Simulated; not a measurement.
# InP: what the electron mass says about interband coupling

Theory: DFT r2SCAN, scalar-relativistic, plane waves, PAW.

Plane waves to 500 eV, a k mesh through Γ of 6×6×4 on the computed 4-atom cell and Gaussian smearing (0.02 eV); no spin polarisation.

Relaxed cell: P6_3mc, a = 4.170 Å, b = 4.170 Å, c = 6.844 Å, α = 90.00°, β = 90.00°, γ = 120.00°, 4 atoms in the primitive cell. This wurtzite form isn't the usual stable structure of the compound.

The direct gap at Γ is 1.096 eV, and at Γ the conduction band has a mass of 0.0854 mₑ and the lightest hole 0.0784 mₑ, both along x.

Problem. Use two-band k·p theory to get the Kane energy. As an exercise, what mass follows if the true gap is 1.5 times the computed one (semilocal functionals can miss by more, threefold or worse in zinc and cadmium oxides)?

Solution. Coupling to the valence top alone gives mₑ/m* = 1 + E_P/E_g, so E_P = E_g (mₑ/m* − 1) = 1.096 × (11.71 − 1) = 11.7 eV. The light hole is the mirror band, mₑ/mₗₕ = E_P/E_g − 1, and gives 15.1 eV; the spread shows what other bands add. Fits to experiment give about 15 to 31 eV for common tetrahedral semiconductors; the figure from the electron is a net one, lowered by higher conduction bands, and semilocal functionals tend to give less. With E_P fixed and E_g = 1.64 eV the mass becomes 0.123 mₑ: in this model the mass grows with the gap, in proportion where E_P ≫ E_g, which is why functionals that close gaps give light electrons. A correction that opens the gap also strengthens the coupling, so the true mass usually rises less. Remote bands and spin-orbit splitting are left out of the model.

Timing: of two of the runs behind this (inputs of 4 atoms), the shorter took 39 s of wall time and the longer 3.6 min, on one thread of AMD EPYC 7571. Among them: r2SCAN single point, 3.6 min. Launch command: `dft run input.yaml --threads 1 --pin off --max-ram 2560MiB --backend cpu --events-out ev --progress --plain --runs-dir out`. The hosts were shared with other jobs. The program was a development build.
